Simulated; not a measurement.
# RbAu: a tetragonal deformation path

An exercise on one series of results from a longer session: the logs are not shown, and one member is left open.

Program: an electronic-structure code. Level of theory: DFT LDA, scalar-relativistic, plane waves, PAW. These are calculated values, not measurements.

### The starting structure

The structure is cubic, space group Pm-3m (No. 221). The conventional cell has a = 4.098 Å, b = 4.098 Å, c = 4.098 Å, α = 90.00°, β = 90.00°, γ = 90.00°. Rb (site symmetry m-3m) is surrounded by 8 Au at 3.55 Å. Au (site symmetry m-3m) has 8 Rb at 3.55 Å in its first shell of neighbours.

Coordinates:

```
Rb Au
1.0
     4.09800    0.00000    0.00000
     0.00000    4.09800    0.00000
     0.00000    0.00000    4.09800
Rb Au
1 1
Direct
  0.50000 0.50000 0.50000
  0.00000 0.00000 0.00000
```

No relaxation comes first: the listed cell is the starting point.

### The reference cell

Reference values: F = -16035.8519 eV; pressure -2.28 GPa; largest force 0.000 eV/Å; gap on the mesh 0.14 eV. It was computed beforehand with the settings of the runs below.

The first run:

At fixed volume and fractional coordinates, lengths along (0.000, 0.000, 1.000) are scaled against those across it; ρ is that ratio over its starting value.

input.yaml

```yaml
crystal:
  lattice:
    - [4.6000810405, 0.0, 0.0]
    - [0.0, 4.6000810405, 0.0]
    - [0.0, 0.0, 3.2522572957]
  atoms:
    - { symbol: Rb, position: [0.5, 0.5, 0.5] }
    - { symbol: Au, position: [0.0, 0.0, 0.0] }
basis:
  ecutwfc: 420
kpoints:
  mp_grid: { grid: [10, 10, 10] }
hamiltonian:
  xc: lda
scf:
  occupations: { method: gaussian, width: 0.03 }
output:
  forces: true
  stress: true
  eigenvalues: true
```

Run with:

```sh
> dft run input.yaml --threads 1 --pin off --max-ram 2560MiB --backend cpu --events-out ev --progress --plain --runs-dir out
```

Among the steps run: ρ = 0.707; At ρ = 1.414; Point ρ = 0.850; ρ = 1.200; Point ρ = 0.780; At ρ = 1.300; At ρ = 0.920; Point ρ = 1.100; Point ρ = 0.650; Point ρ = 1.500; Point ρ = 0.960; At ρ = 1.050.

One table of the session follows, with a row left open; its other results are not shown here.

It belongs to the step «The scan collected». Collected from the runs (energy zero: the undisturbed cell):

| ρ | ΔE (meV/atom) | pressure (GPa) | gap on the mesh (eV) |
| --- | --- | --- | --- |
| 0.650 | 122.9 | -3.8 | 0.00 |
| 0.707 | 95.0 | -3.3 | 0.00 |
| 0.780 | 51.4 | -2.8 | 0.00 |
| 0.850 | 22.7 | -2.5 | 0.00 |
| 0.920 | 6.2 | -2.4 | 0.00 |
| 0.960 | 1.5 | -2.3 | 0.09 |
| 1.000 | 0.0 | -2.3 | 0.14 |
| 1.050 | ? | ? | ? |
| 1.100 | 9.0 | -2.4 | 0.00 |
| 1.200 | 34.8 | -2.6 | 0.00 |
| 1.300 | 75.7 | -3.0 | 0.00 |
| 1.414 | 136.0 | -3.4 | 0.00 |
| 1.500 | 188.6 | -3.8 | 0.00 |

Q: Estimate the row for ρ = 1.050 from the others.

Worked estimate for «ΔE (meV/atom)». A straight line through the neighbours (1.000, 0.0) and (1.100, 9.0) gives 0.0 + (9.0 − 0.0) × (1.050 − 1.000) / (1.100 − 1.000) = 4.5; a parabola fitted to 4 rows on both sides gives 2.4.

The run gave: ΔE (meV/atom): 2.3; pressure (GPa): -2.3; gap on the mesh (eV): 0.03. In «ΔE (meV/atom)» the line misses by +2.2 and the parabola by +0.1.

Timing: 13 of the runs behind this (LDA single point; inputs of 2 atoms) needed 3.7 to 10 s of wall time each (median 7.8 s), on one thread of Arm Neoverse V1. The hosts were shared, and the program was a development build.
